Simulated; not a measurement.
Structure from Materials Project entry mp-568059 (possibly hypothetical), not relaxed further.

LuBi: DFT, LDA, all-electron LAPW, scalar-relativistic.

Command: `dft run input.yaml --threads 1 --pin off --max-ram 2048MiB --backend cpu --events-out ev --progress --plain --runs-dir out` The run took 32 s on 1 thread of Arm Neoverse V2 (shared host), peak memory 0.39 GiB.

```yaml
crystal:
  lattice:
    - [0.0, 3.1019669897, 3.1019669897]
    - [3.1019669897, 0.0, 3.1019669897]
    - [3.1019669897, 3.1019669897, 0.0]
  atoms:
    - { symbol: Lu, position: [0.5, 0.5, 0.5] }
    - { symbol: Bi, position: [0.0, 0.0, 0.0] }
kpoints:
  mp_grid: { grid: [9, 9, 9] }
  band_path:
    path:
      - [0.0, 0.0, 0.0]
      - [0.5, 0.0, 0.5]
      - [0.625, 0.25, 0.625]
      - [0.375, 0.375, 0.75]
      - [0.0, 0.0, 0.0]
      - [0.5, 0.5, 0.5]
      - [0.5, 0.25, 0.75]
      - [0.5, 0.0, 0.5]
    npoints: 14
scf:
  occupations: { method: fermi_dirac, width: 0.05 }
hamiltonian:
  xc: lda
  pseudopotentials: { kind: all_electron, lapw: { basis_error: 0.0005 } }
output:
  forces: true
  stress: true
  eigenvalues: true
  populations: true
  dos: { projected: true, de: 0.2, e_range: [-14, 8] }
```

Output:

```
Lu: projections on atomic orbitals take those of the free atom 1s2 2s2 2p6 3s2 3p6 3d10 4s2 4p6 4d10 4f14 5s2 5p6 5d1 6s2, of charge +0.00 (hamiltonian.pseudopotentials.projection_atoms)
Bi: projections on atomic orbitals take those of the free atom 1s2 2s2 2p6 3s2 3p6 3d10 4s2 4p6 4d10 4f14 5s2 5p6 5d10 6s2 6p3, of charge +0.00 (hamiltonian.pseudopotentials.projection_atoms)
LAPW: plane waves up to 7.822 Å⁻¹, error target 5.0e-4 eV per atom; small_component_spin mean_spin; Lu in spheres of 1.575 Å, 35 of its electrons in bands, Dirac shells []; Bi in spheres of 1.527 Å, 37 of its electrons in bands, Dirac shells []
Engine: dft
Pseudopotentials: kind: all_electron
Pseudopotential: Lu, LAPW, valence charge 35, Koelling and Harmon's equation, gaussian nucleus
Pseudopotential: Bi, LAPW, valence charge 37, Koelling and Harmon's equation, gaussian nucleus
Functional definition: SPW92
  exchange = slater_x
  correlation = pw_c
Crystal: 2 atoms, lattice volume = 59.695 Å³
Basis set: ecut = 233.1017653474397 eV, 531 PW (Γ), exchange–correlation at level 2
Bands: 44, of which v1, the nominal top of the filled ones, is band 36 counted from 1 (35 counted from 0)
Symmetry: 48 space group operations
Space group: Fm-3m (ITA 225), of the structure as read, at distance tolerance 3.9e-5 Å
k-points: 35 of 729
Non-local potential: Lu, projectors of the file, none
Non-local potential: Bi, projectors of the file, none
Initial density: superposition of atomic densities (chi_scale 0.1, normalization cell, long waves kept (reshape's long-wave potential 0.00 eV rms))
Initial wavefunctions: plane waves of lowest kinetic energy (no species holds an atomic orbital)
Functional: x = slater, c = lda
iter 1 solved again at ethr=8.75e-4 eV; its pass at ethr=1.00e-1 eV (dr2=6.30e-1 eV) is discarded
SCF iter   1: F=—  HF=-981401.078724 eV  |F-HF|=—  |Δ(HF+E_count)|=         —  Δρ=2.20e-2  dr2=6.30e-1  ethr=8.75e-4  ⟨swp⟩=2.0  Hψ=9345  notcnv=0
preconditioner: auto → none  [insulator: Δε(μ)=0.118 eV  Ē_g=17.422 eV  σ=0.050 eV  W_gap=0.52  n_scr=14 (ndim 8)  ℏωp=29.6 eV  f_vac=0.056  D(μ)=0.31/eV (n_scr^D=0)  ε∞_Penn≈3.9]
iter 2 solved again at ethr=1.38e-5 eV; its pass at ethr=8.75e-4 eV (dr2=9.91e-3 eV) is discarded
SCF iter   2: F=—  HF=-981400.892865 eV  |F-HF|=—  |Δ(HF+E_count)|=   1.86e-1  Δρ=5.35e-3  dr2=9.91e-3  ethr=1.38e-5  ⟨swp⟩=2.0  Hψ=7952  notcnv=0
SCF iter   3: F=—  HF=-981400.852899 eV  |F-HF|=—  |Δ(HF+E_count)|=   4.00e-2  Δρ=4.12e-3  dr2=1.45e-2  ethr=1.38e-5  ⟨swp⟩=3.0  Hψ=4930  notcnv=0
SCF iter   4: F=—  HF=-981400.841726 eV  |F-HF|=—  |Δ(HF+E_count)|=         —  Δρ=2.47e-3  dr2=6.00e-3  ethr=1.38e-5  ⟨swp⟩=2.0  Hψ=4548  notcnv=0
the basis was enlarged: its passes take 167.9 KiB over the memory plan, 1 of 1 planned eigensolver slots
SCF iter   5: F=—  HF=-981400.840427 eV  |F-HF|=—  |Δ(HF+E_count)|=   1.30e-3  Δρ=6.22e-4  dr2=2.55e-4  ethr=8.34e-6  ⟨swp⟩=2.0  Hψ=4516  notcnv=0
SCF iter   6: F=—  HF=-981400.840347 eV  |F-HF|=—  |Δ(HF+E_count)|=   7.97e-5  Δρ=1.07e-4  dr2=5.33e-6  ethr=3.55e-7  ⟨swp⟩=2.0  Hψ=4552  notcnv=0
SCF iter   7: F=—  HF=-981400.840349 eV  |F-HF|=—  |Δ(HF+E_count)|=   1.15e-6  Δρ=1.48e-5  dr2=8.78e-8  ethr=7.41e-9  ⟨swp⟩=2.0  Hψ=4552  notcnv=0
SCF iter   8: F=-981400.840349 eV  HF=-981400.840349 eV  |F-HF|=0.00e0  |Δ(HF+E_count)|=   6.03e-8  Δρ=1.41e-6  dr2=7.86e-10  ethr=1.22e-10  ⟨swp⟩=2.8  Hψ=4596  notcnv=0
SCF 1 converged in 8 iterations: F = -981400.840349 eV  dr2 = 7.86e-10
NSCF: frozen V_eff on 99 k-points
SCF converged after 8 iterations
Free energy (F): -981400.840349 eV
Harris-Foulkes:  -981400.840349 eV  (|F-HF|=0.00e0)
Internal energy: -981400.835972 eV  (E = F + TS)
E sigma→0 (E₀):  -981400.838161 eV
Entropy (-TS):   -0.004376 eV (-2.188 meV/atom)
Fermi energy:    15.233599 eV
--- Per-component energies (eV) ---
  E_band       = -4310.712272
  E_kinetic    = 1116602.690606
  E_xc         = -18461.585535
  E_electrostatic = -2079541.941043  (all electrons and nuclei)
  E_smearing   = -0.004376  (= −TS)
  E_closure    = 0.000000  (closes the sum)
  E_atoms      = -981389.639775  (free atoms, spherical and without spin; not in F)
  Σ components = -981400.840349   (vs F -981400.840349, Δ=0.00e0)
  Basis errors (estimates in eV, not in F): energy 1.6e-4 per atom: plane waves 1.5e-4 (8.2e-5 summed), levels above the bands 2.3e-70, relativity 7.0e-9, radial functions 1.3e-5, core shells 3.1e-7; eigenvalues (radial functions only) 1.4e-6; not estimated: angular momenta, meshes, grids; target (lapw.basis_error) 5.0e-4; muffin-tin radii Lu 1.575 Å, Bi 1.527 Å
--- Forces (eV/Å), atoms counted from 1 ---
  atom   1  Lu    -0.00000000     0.00000000    -0.00000000
  atom   2  Bi    -0.00000000     0.00000000     0.00000000
  max |Σ_I F_I| component: 3.78e-31 eV/Å
--- Stress (GPa, compression-positive) ---
       -3.998506      -0.000000      -0.000000
       -0.000000      -3.998506      -0.000000
       -0.000000      -0.000000      -3.998506
  P = ⅓ Tr σ = -3.9985 GPa (-39.985 kbar)
--- Band table (eV; the first three rows and the last of 35) ---
  k-point 0: bands = ["-172.1058", "-172.1058", "-172.1058", "-172.0931", "-172.0931", "-137.3069", "-132.5422", "-132.5422", "-132.5422", "-132.5402", "-132.5402", "-132.5402", "-132.5377", "-75.4213", "-75.4213", "-75.4213", "-41.7040", "-12.3600", "-12.3600", "-12.3600", "-6.8882", "-6.8882", "-6.8276", "-6.8276", "-6.8276", "3.4850", "9.4711", "9.4711", "9.4711", "9.4758", "9.5019", "9.5019", "9.5019", "16.0600", "16.0600", "16.0600", "16.2930", "16.2930", "16.2930", "17.0593", "17.0949", "17.0949", "21.5077", "25.3175"]
  k-point 1: bands = ["-172.1058", "-172.1058", "-172.1058", "-172.0931", "-172.0931", "-137.3069", "-132.5422", "-132.5422", "-132.5422", "-132.5402", "-132.5402", "-132.5402", "-132.5377", "-75.4213", "-75.4213", "-75.4213", "-41.7039", "-12.3660", "-12.3622", "-12.3622", "-6.8840", "-6.8840", "-6.8266", "-6.8261", "-6.8261", "3.6008", "9.4705", "9.4742", "9.4742", "9.4771", "9.5003", "9.5003", "9.5020", "14.4037", "15.2346", "15.2346", "16.4696", "16.5286", "16.5286", "17.9981", "17.9981", "18.6128", "21.8905", "24.2050"]
  k-point 2: bands = ["-172.1058", "-172.1058", "-172.1058", "-172.0931", "-172.0931", "-137.3069", "-132.5422", "-132.5422", "-132.5422", "-132.5402", "-132.5402", "-132.5402", "-132.5377", "-75.4213", "-75.4213", "-75.4213", "-41.7037", "-12.3811", "-12.3678", "-12.3678", "-6.8734", "-6.8734", "-6.8241", "-6.8223", "-6.8223", "3.9208", "9.4708", "9.4803", "9.4826", "9.4826", "9.4966", "9.4966", "9.5022", "12.6590", "14.3488", "14.3488", "16.5575", "16.8932", "16.8932", "19.3985", "19.3985", "20.2559", "22.2378", "23.6424"]
  k-point 34: bands = ["-172.1058", "-172.1058", "-172.1058", "-172.0931", "-172.0931", "-137.3069", "-132.5422", "-132.5422", "-132.5422", "-132.5402", "-132.5402", "-132.5402", "-132.5377", "-75.4213", "-75.4213", "-75.4213", "-41.7030", "-12.3927", "-12.3855", "-12.3847", "-6.8851", "-6.8596", "-6.8219", "-6.8166", "-6.8059", "4.7349", "9.4805", "9.4859", "9.4880", "9.4902", "9.4939", "9.4954", "9.5080", "11.9192", "12.6284", "12.8593", "17.1673", "17.1761", "17.9537", "18.6548", "19.1422", "21.4345", "23.1025", "23.9646"]
--- Löwdin populations: 2 sites ---
  site symbol       q [e]
     0     Lu     70.5915
     1     Bi     83.3611
  spilling = 0.000308 (of n_electrons = 154.000000)
```

populations.tsv:

```
# site	symbol	l	j	q
# orbitals = lowdin
# n_electrons = 154.000000
# spilling = 0.000308
# projection_atom_Lu: 1s2 2s2 2p6 3s2 3p6 3d10 4s2 4p6 4d10 4f14 5s2 5p6 5d1 6s2
# projection_atom_Bi: 1s2 2s2 2p6 3s2 3p6 3d10 4s2 4p6 4d10 4f14 5s2 5p6 5d10 6s2 6p3
0	Lu	0_1S	-	1.999999
0	Lu	0_2S	-	1.999990
0	Lu	0_3S	-	1.999881
0	Lu	0_4S	-	1.998724
0	Lu	0_5S	-	1.976789
0	Lu	0_6S	-	0.536981
0	Lu	1_2P	-	6.000000
0	Lu	1_3P	-	5.999995
0	Lu	1_4P	-	5.999948
0	Lu	1_5P	-	5.991051
0	Lu	2_3D	-	9.999997
0	Lu	2_4D	-	9.999974
0	Lu	2_5D	-	2.092656
0	Lu	3_4F	-	13.995560
1	Bi	0_1S	-	1.999999
1	Bi	0_2S	-	1.999985
1	Bi	0_3S	-	1.999824
1	Bi	0_4S	-	1.998350
1	Bi	0_5S	-	1.982430
1	Bi	0_6S	-	1.609086
1	Bi	1_2P	-	6.000000
1	Bi	1_3P	-	5.999996
1	Bi	1_4P	-	5.999870
1	Bi	1_5P	-	5.991973
1	Bi	1_6P	-	3.800124
1	Bi	2_3D	-	9.999999
1	Bi	2_4D	-	9.999982
1	Bi	2_5D	-	9.979486
1	Bi	3_4F	-	13.999987
```
